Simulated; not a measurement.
Input and command of a plane-wave DFT calculation:

```yaml
crystal:
  lattice:
    - [3.0627, 0.0, 0.0]
    - [0.0, 3.0627, 0.0]
    - [0.0, 0.0, 2.988]
  atoms:
    - { symbol: Cu, position: [0.0, 0.0, 0.0] }
    - { symbol: Pd, position: [0.5, 0.5, 0.5] }
basis:
  ecutwfc: 500
kpoints:
  mp_grid: { grid: [16, 16, 16] }
hamiltonian:
  xc: r2scan
scf:
  occupations: { method: gaussian, width: 0.15 }
output:
  forces: true
  stress: true
  eigenvalues: true
```

```bash
dft run input.yaml --threads 1 --pin off --max-ram 2560MiB --backend cpu --events-out ev --progress --plain --runs-dir out
```

Processor: Arm Neoverse V1, 1 thread, on a host shared with other jobs.

Problem. Estimate time, memory and problem size.

Solution. About 34 s on 1 thread of Arm Neoverse V1, with other jobs on the host, peak memory 0.57 GiB. It solves 23 bands at 405 k points (the mesh reduced by symmetry) with about 723 plane waves, in 9 SCF iterations.
